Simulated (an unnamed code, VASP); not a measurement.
# One calculation of RbCl, two programs

INCAR

```
SYSTEM = RbCl
PREC     = Accurate       ! precision mode
ENCUT    = 520            ! plane-wave cutoff, eV
EDIFF    = 1E-6           ! SCF threshold, eV
ISMEAR   = -1             ! smearing method
SIGMA    = 0.02           ! smearing width, eV
LREAL    = .FALSE.        ! projectors in reciprocal space
LASPH    = .TRUE.         ! aspherical terms in the spheres
NELM     = 100            ! most SCF steps
ALGO     = Normal         ! electronic algorithm
ISIF     = 2              ! what is computed and relaxed
LWAVE    = .FALSE.        ! write WAVECAR
LCHARG   = .FALSE.        ! write CHGCAR
GGA      = PE             ! functional
NBANDS   = 15             ! bands
```

KPOINTS

```
regular mesh
0
G
  7 7 7
  0 0 0
```

File POSCAR:

```
RbCl
1.0
    3.7420000000      0.0000000000      0.0000000000
    0.0000000000      3.7420000000      0.0000000000
    0.0000000000      0.0000000000      3.7420000000
Rb Cl
1 1
Direct
    0.0000000000      0.0000000000      0.0000000000
    0.5000000000      0.5000000000      0.5000000000
```

Input for the unnamed code:

```yaml
crystal:
  lattice:
    - [3.742, 0.0, 0.0]
    - [0.0, 3.742, 0.0]
    - [0.0, 0.0, 3.742]
  atoms:
    - { symbol: Rb, position: [0.0, 0.0, 0.0] }
    - { symbol: Cl, position: [0.5, 0.5, 0.5] }
kpoints:
  mp_grid: { grid: [7, 7, 7] }
  band_path:
    path:
      - [0.0, 0.0, 0.0]
      - [0.0, 0.5, 0.0]
      - [0.5, 0.5, 0.0]
      - [0.0, 0.0, 0.0]
      - [0.5, 0.5, 0.5]
      - [0.0, 0.5, 0.0]
      - [0.5, 0.5, 0.5]
      - [0.5, 0.5, 0.0]
    npoints: 8
scf:
  occupations: { method: fermi_dirac, width: 0.02 }
hamiltonian:
  xc: pbe
  pseudopotentials: { kind: all_electron, lapw: { basis_error: 0.00025 } }
output:
  forces: true
  stress: true
  eigenvalues: true
  populations: true
  dos: { projected: true, de: 0.2, e_range: [-14, 8] }
```

Measurements of this composition are mostly on another form, of space group No. 225.

Alike in both runs: task single point; functional PBE; k mesh 7 × 7 × 7; occupations fermi-dirac, width 0.02 eV; no spin polarisation.

```csv
,VASP,unnamed code
version,VASP 6.6.1,unnamed code
potentials or method,"VASP PAW PBE potentials, release 64 (Rb_sv, Cl)","all-electron LAPW, scalar-relativistic"
plane-wave cutoff (eV),520,see its input
```

```tsv
	VASP	unnamed code	unnamed code less VASP
gap on the k mesh at the Fermi level (eV)	5.77	5.78	+0.005
pressure (GPa)	5.5	5.5	-0.06
```

The unnamed code ran all-electron here, so the differences hold the error of VASP's frozen core and of both bases.

Caveats: an odd mesh through Γ misses points on the zone boundary, where band edges often lie. PBE gaps usually lie below the measured ones, often by a third to a half.
